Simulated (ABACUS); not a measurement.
# BaGaGeH: equation of state with PBE

Crystal: BaGaGeH.

```
Ba Ge Ga H
1.0
     4.33440    0.00000    0.00000
    -2.16720    3.75370    0.00000
     0.00000    0.00000    5.18950
Ba Ge Ga H
1 1 1 1
Direct
  0.00000 0.00000 0.00000
  0.33333 0.66667 0.44370
  0.66667 0.33333 0.54320
  0.66667 0.33333 0.87300
```

```
Program             : ABACUS 3.10.1
Task                : equation of state
Functional          : PBE
Potentials or basis : PseudoDojo NC SR 0.4.1 PBE standard
Cutoff              : 1102 eV
Density cutoff      : 4408 eV
Basis               : plane waves
k mesh              : 7 × 7 × 5
Occupations         : fermi-dirac, width 0.05 eV
Spin                : no spin polarisation
```

* Equilibrium volume: 21.83 Å³/atom
* Bulk modulus at fixed shape and positions: 45 GPa
* Pressure derivative of the bulk modulus: 4.6

Energy against volume, from the lowest point:
```
volume (Å³/atom)  energy (meV/atom)
          19.842              30.46
          20.264              18.10
          20.686               9.21
          21.108               3.45
          21.531               0.47
          21.953               0.00
          22.375               1.77
```

All runs of the series together: 2 min on 4 threads of AMD EPYC 7R43 64-Core Processor (Zen 3), on a shared host.

Caveat: this release of the barium file is off; the cell was scaled at fixed shape and fractional positions, which overstates the stiffness of a crystal with free parameters, most of all of layers and chains. Spin-orbit coupling is left out, which matters for the levels of Ba.
